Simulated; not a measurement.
Input and command of a calculation (plane waves; scalar-relativistic PAW potentials unless the input names others):

```yaml
crystal:
  lattice:
    - [-3.0786153856, 0.0, 0.0]
    - [-1.5393076928, -2.6661591324, 0.0]
    - [-1.5393076928, -1.7774394216, 9.6465143614]
  atoms:
    - { symbol: Ta, position: [0.5105703793, 0.0422815172, 0.9365777242] }
    - { symbol: Ta, position: [0.5939037126, 0.3756148505, 0.4365777242] }
    - { symbol: Ta, position: [0.2182796207, -0.1268815172, 0.6903222758] }
    - { symbol: Ta, position: [0.301612954, 0.2064518161, 0.1903222758] }
    - { symbol: "N", position: [-0.010575, -0.0423, 0.06345] }
    - { symbol: "N", position: [-0.0939083333, -0.3756333333, 0.56345] }
basis:
  ecutwfc: 420
  ecutrho_ratio: 0
kpoints:
  mp_grid: { grid: [17, 17, 5] }
hamiltonian:
  xc: pbesol
scf:
  occupations: { method: gaussian, width: 0.15 }
  max_iter: 100
output:
  forces: true
  eigenvalues: true
  stress: true
```

```bash
dft run input.yaml --threads 2 --pin off --max-ram 5120MiB --backend cpu --events-out ev --progress --plain --runs-dir out
```

Question: Will this input run?

Answer: The program refuses it, because of a density cutoff too low for products of the waves, which reach up to 4 times the waves' cutoff (basis.ecutrho_ratio: not typed → 0). Without that key it is accepted.

Abridged log:
```
Error: invalid value for `basis.ecutrho_ratio`: must be in [1, 1024]; got 0
```